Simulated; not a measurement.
**Band table of GeAs**

```
Ge As
1.0
    -1.87607    1.87607    2.91600
     1.87607   -1.87607    2.91600
     1.87607    1.87607   -2.91600
Ge As
1 1
Direct
  0.00000 0.00000 0.00000
  0.41400 0.41400 0.00000
```

Atom numbers follow the list: Ge1, As2.

The geometry is COD entry 1528444, unchecked; take it as a test cell. The listed cell was then made from it by scaling, straining or moving an atom.

All numbers below come from DFT, LDA, all-electron LAPW, scalar-relativistic.

Sampling and basis: a Γ-centred 14×14×14 k mesh, Fermi–Dirac smearing of 0.05 eV, basis error target 0.5 meV/atom, no spin polarisation.

Path points, in fractions of the reciprocal vectors: Γ (0.000, 0.000, 0.000), X (0.000, 0.000, 0.500), P (0.250, 0.250, 0.250), N (0.000, 0.500, 0.000), M (0.500, 0.500, -0.500), S (0.353, 0.647, -0.353), S0 (-0.353, 0.353, 0.353). Levels in eV from the Fermi level; bands 19 to 25, counted from the lowest band of the run. The gap is zero.

```
# k(1/Å) point b19 b20 b21 b22 b23 b24 b25
0.000 Γ -13.83 -2.79 -0.88 -0.81 -0.81 4.21 4.28
0.237 - -13.65 -3.87 -1.29 -1.23 0.64 3.56 3.96
0.474 - -13.10 -5.19 -2.20 -2.08 1.02 3.24 3.26
0.710 - -12.25 -6.14 -3.39 -2.88 -1.22 2.55 5.33
0.947 - -11.29 -6.63 -4.95 -3.41 -2.43 2.07 6.52
1.184 X -10.77 -6.62 -5.93 -3.60 -2.74 1.90 7.08
1.292 - -10.76 -6.71 -5.89 -3.69 -2.56 2.08 6.57
1.400 - -10.72 -6.94 -5.78 -3.95 -2.06 2.58 5.50
1.507 - -10.68 -7.19 -5.59 -4.30 -1.39 3.31 4.37
1.615 - -10.64 -7.37 -5.34 -4.67 -0.73 3.42 4.22
1.723 P -10.62 -7.44 -5.03 -5.03 -0.42 3.01 5.26
1.890 - -10.72 -7.73 -4.74 -4.54 -0.50 2.77 5.48
2.058 - -10.97 -8.25 -3.96 -3.47 -0.66 2.31 5.86
2.225 - -11.22 -8.69 -2.89 -2.18 -0.68 1.90 5.07
2.393 - -11.41 -8.97 -2.04 -1.02 -0.02 1.61 3.53
2.560 N -11.47 -9.06 -1.85 -0.21 0.64 1.69 2.66
2.759 - -11.94 -8.37 -1.78 -0.34 0.67 2.02 2.41
2.958 - -12.70 -6.96 -1.57 -0.57 0.67 2.51 2.77
3.157 - -13.32 -5.33 -1.28 -0.72 0.42 3.03 3.61
3.357 - -13.70 -3.72 -1.00 -0.79 -0.21 3.77 4.15
3.556 Γ -13.83 -2.79 -0.88 -0.81 -0.81 4.21 4.28
3.771 - -13.68 -3.67 -1.12 -1.12 -0.13 3.14 4.74
3.987 - -13.24 -5.00 -1.77 -1.77 -0.65 3.51 4.73
4.202 - -12.53 -6.32 -2.38 -2.38 -2.15 3.97 5.63
4.418 - -11.70 -7.54 -3.17 -2.79 -2.79 3.50 7.77
4.633 M -11.22 -8.17 -3.51 -2.94 -2.94 3.34 8.15
4.731 - -11.20 -8.19 -3.92 -2.90 -2.52 3.50 7.88
4.829 - -11.13 -8.25 -4.47 -2.79 -1.96 3.97 7.23
4.927 - -11.02 -8.38 -4.91 -2.61 -1.43 4.71 6.42
5.026 - -10.90 -8.57 -5.16 -2.35 -0.93 5.57 5.58
5.124 S -10.83 -8.77 -5.21 -2.03 -0.45 4.75 5.55
5.380 - -11.12 -8.89 -4.33 -1.34 0.41 3.38 3.90
5.636 - -11.43 -9.04 -2.42 -0.44 1.12 1.99 2.06
5.892 - -11.43 -9.04 -2.42 -0.44 1.12 1.99 2.06
6.149 - -11.12 -8.89 -4.33 -1.34 0.41 3.38 3.90
6.405 S0 -10.83 -8.77 -5.21 -2.03 -0.45 4.75 5.55
6.642 - -11.27 -8.58 -4.69 -1.01 0.76 2.97 4.03
6.878 - -12.25 -7.44 -3.64 0.09 1.80 2.11 2.63
7.115 - -13.10 -5.82 -2.39 -0.06 1.37 2.49 3.35
7.352 - -13.65 -4.01 -1.32 -0.61 0.14 3.79 3.93
7.589 Γ -13.83 -2.79 -0.88 -0.81 -0.81 4.21 4.28
```

The run behind this (2 atoms in its input) took 66 s of wall time on one thread of Intel Xeon 6975P-C (Granite Rapids), with a peak memory of 0.83 GiB. Command: `dft run input.yaml --threads 1 --pin off --max-ram 3072MiB --backend cpu --events-out ev --progress --plain --runs-dir out`. The host was shared, and the program was a development build.
